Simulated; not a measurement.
**AlGaAs2 (R3m): how far a G0W0 gap depends on its settings**

How well converged is a G0W0 gap of AlGaAs2 built on the database structure prototype?

Code: an electronic-structure code. G0W0, plane waves. Spin-unpolarised throughout; all numbers are computed.

## (1) The cell

The cell was relaxed beforehand with r2SCAN.

Space group R3m (No. 160), trigonal; conventional cell a = 4.013 Å, c = 19.639 Å, 22.83 Å³ an atom. Near Al stand 4 As at 2.45–2.46 Å; near Ga stand 4 As at 2.46 Å; near As stand 1 Al at 2.46 Å and 3 Ga at 2.46 Å; near As stand 3 Al at 2.45 Å and 1 Ga at 2.46 Å.

As a file:

```cif
data_structure
_symmetry_space_group_name_H-M 'R3m:H'
_symmetry_Int_Tables_number 160
_cell_length_a 4.0131
_cell_length_b 4.0131
_cell_length_c 19.6386
_cell_angle_alpha 90.000
_cell_angle_beta 90.000
_cell_angle_gamma 120.000
_cell_volume 273.91
loop_
_atom_site_label
_atom_site_type_symbol
_atom_site_symmetry_multiplicity
_atom_site_Wyckoff_symbol
_atom_site_fract_x
_atom_site_fract_y
_atom_site_fract_z
_atom_site_occupancy
Al1 Al 3 a 0.66667 0.33333 0.33300 1
Ga1 Ga 3 a 0.33333 0.66667 0.16685 1
As1 As 3 a 0.00000 0.00000 0.12486 1
As2 As 3 a 0.33333 0.66667 0.29195 1
```

## (2) 148 empty bands, 80 eV

input.yaml

```yaml
crystal:
  lattice:
    - [2.0065680416, 1.1584925988, 6.5461903534]
    - [-2.0065680416, 1.1584925988, 6.5461903534]
    - [0.0, -2.316985198, 6.5461903534]
  atoms:
    - { symbol: Al, position: [0.9996710076, 0.9996710076, 0.9996710076] }
    - { symbol: Ga, position: [0.5001871399, 0.5001871399, 0.5001871399] }
    - { symbol: As, position: [0.1248638769, 0.1248638769, 0.1248638769] }
    - { symbol: As, position: [0.6252789755, 0.6252789755, 0.6252789755] }
kpoints:
  mp_grid: { grid: [4, 4, 4] }
hamiltonian:
  xc: r2scan
scf:
  occupations: { method: fixed }
gw:
  n_empty_bands: 148
  ecut_chi: 80
  qp_bands: [v2, c2]
  qp_kpoints: band_edges
  screening: { model: contour_deformation }
```

On the command line:

```
dft run input.yaml --threads 2 --pin off --max-ram 3686MiB --backend cpu --events-out ev --progress --plain --runs-dir out
```

## (3) 343 empty bands, 140 eV

input.yaml, as its differences from that of step 2:

```diff
@@ -17,4 +17,4 @@
 gw:
-  n_empty_bands: 148
-  ecut_chi: 80
+  n_empty_bands: 343
+  ecut_chi: 140
   qp_bands: [v2, c2]
```

## (4) 630 empty bands, 210 eV

input.yaml, as its differences from that of step 3:

```diff
@@ -17,4 +17,4 @@
 gw:
-  n_empty_bands: 343
-  ecut_chi: 140
+  n_empty_bands: 630
+  ecut_chi: 210
   qp_bands: [v2, c2]
```

## (5) Starting from HSE06

input.yaml, as its differences from that of step 4:

```diff
@@ -13,3 +13,3 @@
 hamiltonian:
-  xc: r2scan
+  xc: hse06
 scf:
@@ -17,4 +17,4 @@
 gw:
-  n_empty_bands: 630
-  ecut_chi: 210
+  n_empty_bands: 343
+  ecut_chi: 140
   qp_bands: [v2, c2]
```

## (6) Starting from LDA

input.yaml, as its differences from that of step 5:

```diff
@@ -13,3 +13,3 @@
 hamiltonian:
-  xc: hse06
+  xc: lda
 scf:
```

## (7) Starting from PBE

input.yaml, as its differences from that of step 6:

```diff
@@ -13,3 +13,3 @@
 hamiltonian:
-  xc: lda
+  xc: pbe
 scf:
```

**Question.** What will these runs give? Wanted: for each run, start; potentials; frequencies; empty bands; cutoff; Kohn-Sham gap; G0W0 gap.

The runs gave:

| start | potentials | frequencies | empty bands | cutoff (eV) | mesh | Kohn-Sham gap (eV) | G0W0 gap (eV) |
| --- | --- | --- | --- | --- | --- | --- | --- |
| r2SCAN | PAW | full | 148 | 80 | 4×4×4 | 1.34 | 1.96 |
| r2SCAN | PAW | full | 343 | 140 | 4×4×4 | 1.34 | 1.92 |
| HSE06 | PAW | full | 343 | 140 | 4×4×4 | 1.74 | 2.08 |
| LDA | PAW | full | 343 | 140 | 4×4×4 | 0.67 | 1.55 |

Gaps are those on each run's own mesh. Runs that failed or were set aside have no row.

What this shows: With bands and cutoff raised together, from 148 bands at 80 eV to 343 at 140 eV, the gap moves by -0.04 eV; the steps shown don't fix a limit. The starting point matters: against r2SCAN, HSE06 gives +0.16 eV, LDA gives -0.37 eV.

Cost: 6 timed runs behind this (inputs of 4 atoms; 2 unconverged or failed) lasted 2.9 to 31 min of wall time each (median 11 min), on 2 threads of Arm Neoverse V1. The hosts were shared, and the program was a development build.
